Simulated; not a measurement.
Computed with DFT PBE, scalar-relativistic, plane waves, PAW, and for the lanthanide a 4f-in-core norm-conserving potential. All cells share a 690 eV cutoff and Γ-centred k meshes spaced about 0.3 Å⁻¹ or finer (0.25 for metals, 2π included). No spin polarisation. Cell and atoms relax within the symmetry of the start, first on a coarse mesh.

One candidate of a structure search for HoAu4 was built on the sites of a database cell of CrB4 (Immm), with a guessed size:

```
Ho Au
1.0
    -1.92715    3.20043    3.69227
     1.92715   -3.20043    3.69227
     1.92715    3.20043   -3.69227
Ho Au
1 4
Direct
  0.00000 0.00000 0.00000
  0.53800 0.34213 0.19587
  0.14626 0.34213 0.80413
  0.85374 0.65787 0.19587
  0.46200 0.65787 0.80413
```

Problem. Where does the relaxation end?

Solution. It goes from Immm at 18.2 Å³/atom to Immm at 22.4 Å³/atom. Conventional cell: a = 4.855 Å, b = 5.477 Å, c = 8.427 Å. Around Ho lie 12 Au at 3.12–3.13 Å; Au is surrounded by 5 Au at 2.73–2.81 Å and 3 Ho at 3.12–3.13 Å.

```xyz
5
Lattice="-2.4273 2.7383 4.2134 2.4273 -2.7383 4.2134 2.4273 2.7383 -4.2134" Properties=species:S:1:pos:R:3 pbc="T T T"
Ho    0.0000    0.0000    0.0000
Au    0.0000    1.3626    2.8161
Au    2.4273    1.3757   -1.3973
Au    0.0000    1.3626    5.6107
Au    2.4273    1.3757    1.3973
```

Problem. Compare it with the best structure found for HoAu4 at this level.

Solution. It lies 149 meV/atom above the lowest cell, into which a cell as deposited in COD also relaxes. Space group I4/m (No. 87), tetragonal, a = 6.774 Å, c = 4.215 Å. Ho has 12 Au at 3.01–3.03 Å and 2 Ho at 4.21 Å; around Au lie 9 Au at 3.00–3.03 Å and 3 Ho at 3.01–3.03 Å. Counting all near atoms (those within 1.25 times the shortest distance at each site; a plus sign parts nearer from farther groups), the guess's end has Ho 12, Au 5+3 and the lowest cell has Ho 12, Au 12. The lowest cell has 19.3 Å³/atom and no gap on its mesh; the guess's end has none either.

Spin–orbit coupling, which can matter for Au, is left out. The guess's end is held by its symmetry and can be a saddle point. Forms with larger cells weren't tried and may lie lower. Some structure types and database cells were kept out of the candidates from the start, so a known form may be missing.

The lanthanide is trivalent by construction, without f bands, f moments or other valences.

Cost: 5 of the runs behind this (PBE cell relaxation; inputs of 5 atoms) took 2.8 to 4 min of wall time each (median 3.5 min), on one thread of Arm Neoverse V1. Launch command: `dft run input.yaml --threads 1 --pin off --max-ram 2816MiB --backend cpu --events-out ev --progress --plain --runs-dir out`. The hosts were shared, so the times are rough. The program was a development build.
